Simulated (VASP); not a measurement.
Set up this calculation in VASP 6.6.1, as the native input.

| Property | Result |
| --- | --- |
| Task | band structure |
| Functional | revPBE |
| Dispersion | D3 |
| Potentials or basis | VASP PAW PBE potentials, release 64 (Nb_sv_GW, K_sv_GW, O_GW) |
| Cutoff | 600 eV |
| k mesh | 7 × 7 × 7 |
| Occupations | gaussian, width 0.01 eV |
| Spin | no spin polarisation |
| Further INCAR settings | ALGO = Normal; EDIFF = 1e-05 |

The structure of KNbO3 lies in POSCAR:

```
Nb K  O 
 1.0000000000000000
     4.0291827800000002    0.0000000000000000    0.0000000000000000
     0.0000000000000000    4.0291827800000002    0.0000000000000000
     0.0000000000000000    0.0000000000000000    4.0291827800000002
 Nb  K   O  
   1   1   3
Cartesian
  2.0145913900000001  2.0145913900000001  2.0145913900000001
  0.0000000000000000  0.0000000000000000  0.0000000000000000
  2.0145913900000001  2.0145913900000001  0.0000000000000000
  0.0000000000000000  2.0145913900000001  2.0145913900000001
  2.0145913900000001  0.0000000000000000  2.0145913900000001
```

Measurements of this composition are mostly on another form, of space group No. 38.

One way to write it, as run:

KNbO3.cif

```cif
data_KNbO3
_cell_length_a 4.02918278
_cell_length_b 4.02918278
_cell_length_c 4.02918278
_cell_angle_alpha 90.00000000
_cell_angle_beta 90.00000000
_cell_angle_gamma 90.00000000
_space_group_name_H-M_alt 'Pm-3m'
_space_group_name_Hall '-P 4 2 3'
_space_group_IT_number 221
loop_
_space_group_symop_operation_xyz
'x,y,z'
'-x,-y,-z'
'-y,x,z'
'y,-x,-z'
'-x,-y,z'
'x,y,-z'
'y,-x,z'
'-y,x,-z'
'x,-y,-z'
'-x,y,z'
'-y,-x,-z'
'y,x,z'
'-x,y,-z'
'x,-y,z'
'y,x,-z'
'-y,-x,z'
'z,x,y'
'-z,-x,-y'
'z,-y,x'
'-z,y,-x'
'z,-x,-y'
'-z,x,y'
'z,y,-x'
'-z,-y,x'
'-z,x,-y'
'z,-x,y'
'-z,-y,-x'
'z,y,x'
'-z,-x,y'
'z,x,-y'
'-z,y,x'
'z,-y,-x'
'y,z,x'
'-y,-z,-x'
'x,z,-y'
'-x,-z,y'
'-y,z,-x'
'y,-z,x'
'-x,z,y'
'x,-z,-y'
'-y,-z,x'
'y,z,-x'
'-x,-z,-y'
'x,z,y'
'y,-z,-x'
'-y,z,x'
'x,-z,y'
'-x,z,-y'
loop_
_atom_site_label
_atom_site_type_symbol
_atom_site_symmetry_multiplicity
_atom_site_Wyckoff_symbol
_atom_site_fract_x
_atom_site_fract_y
_atom_site_fract_z
_atom_site_occupancy
Nb1 Nb 1 b 0.5000000000 0.5000000000 0.5000000000 1
K1 K 1 a 0.0000000000 0.0000000000 0.0000000000 1
O1 O 3 c 0.5000000000 0.5000000000 0.0000000000 1
```

INCAR.step1

```
SYSTEM = KNbO3
PREC     = Accurate       ! precision mode
ENCUT    = 600            ! plane-wave cutoff, eV
EDIFF    = 1E-5           ! SCF threshold, eV
ISMEAR   = 0              ! smearing method
SIGMA    = 0.01           ! smearing width, eV
LREAL    = .False.        ! projectors in reciprocal space
LASPH    = .True.         ! aspherical terms in the spheres
NELM     = 60             ! most SCF steps
ALGO     = Normal         ! electronic algorithm
ISIF     = 2              ! what is computed and relaxed
LWAVE    = .False.        ! write WAVECAR
LCHARG   = .True.         ! write CHGCAR
LMAXMIX  = 4              ! l up to which the mixer works
GGA      = RE             ! functional
IVDW     = 11             ! dispersion correction
```

KPOINTS.step1

```
regular mesh
0
Gamma
  7 7 7
  0 0 0
```

INCAR.step2

```
SYSTEM = KNbO3
PREC     = Accurate       ! precision mode
ENCUT    = 600            ! plane-wave cutoff, eV
EDIFF    = 1E-5           ! SCF threshold, eV
ISMEAR   = 0              ! smearing method
SIGMA    = 0.05           ! smearing width, eV
LREAL    = .False.        ! projectors in reciprocal space
LASPH    = .True.         ! aspherical terms in the spheres
NELM     = 60             ! most SCF steps
ALGO     = Normal         ! electronic algorithm
ISIF     = 2              ! what is computed and relaxed
LWAVE    = .False.        ! write WAVECAR
LCHARG   = .False.        ! write CHGCAR
LMAXMIX  = 4              ! l up to which the mixer works
GGA      = RE             ! functional
IVDW     = 11             ! dispersion correction
ICHARG   = 11             ! starting density
```

KPOINTS.step2

```
path GXMGRX,MR
15
line-mode
reciprocal
 0.0000000000  0.0000000000  0.0000000000  G
 0.0000000000  0.5000000000  0.0000000000  X

 0.0000000000  0.5000000000  0.0000000000  X
 0.5000000000  0.5000000000  0.0000000000  M

 0.5000000000  0.5000000000  0.0000000000  M
 0.0000000000  0.0000000000  0.0000000000  G

 0.0000000000  0.0000000000  0.0000000000  G
 0.5000000000  0.5000000000  0.5000000000  R

 0.5000000000  0.5000000000  0.5000000000  R
 0.0000000000  0.5000000000  0.0000000000  X

 0.5000000000  0.5000000000  0.0000000000  M
 0.5000000000  0.5000000000  0.5000000000  R
```

Potentials or basis: VASP PAW PBE potentials, release 64 (Nb_sv_GW, K_sv_GW, O_GW).

Launch:

```sh
$ ase convert -i cif -o vasp KNbO3.cif POSCAR
$ cat potpaw_PBE.64/Nb_sv_GW/POTCAR potpaw_PBE.64/K_sv_GW/POTCAR potpaw_PBE.64/O_GW/POTCAR > POTCAR
$ cp INCAR.step1 INCAR
$ cp KPOINTS.step1 KPOINTS
$ mpirun -np 1 vasp_std > vasp.out
$ cp INCAR.step2 INCAR
$ cp KPOINTS.step2 KPOINTS
$ mpirun -np 1 vasp_std > vasp.out
```

It gave:

```json
{
  "Band gap on the k mesh": "1.60 eV, indirect (least direct gap 2.20 eV)",
  "Band gap along the path": "1.54 eV, indirect (least direct gap 2.20 eV)",
  "Dispersion energy per atom": "-0.346 eV"
}
```

Caveat: the log is that of the step along the path at fixed density, whose energy, stress, charges and moments have no meaning.

Wall time 52 s on 1 thread of Intel(R) Xeon(R) 6975P-C (Granite Rapids), with other jobs on the host, peak memory 0.36 GiB.
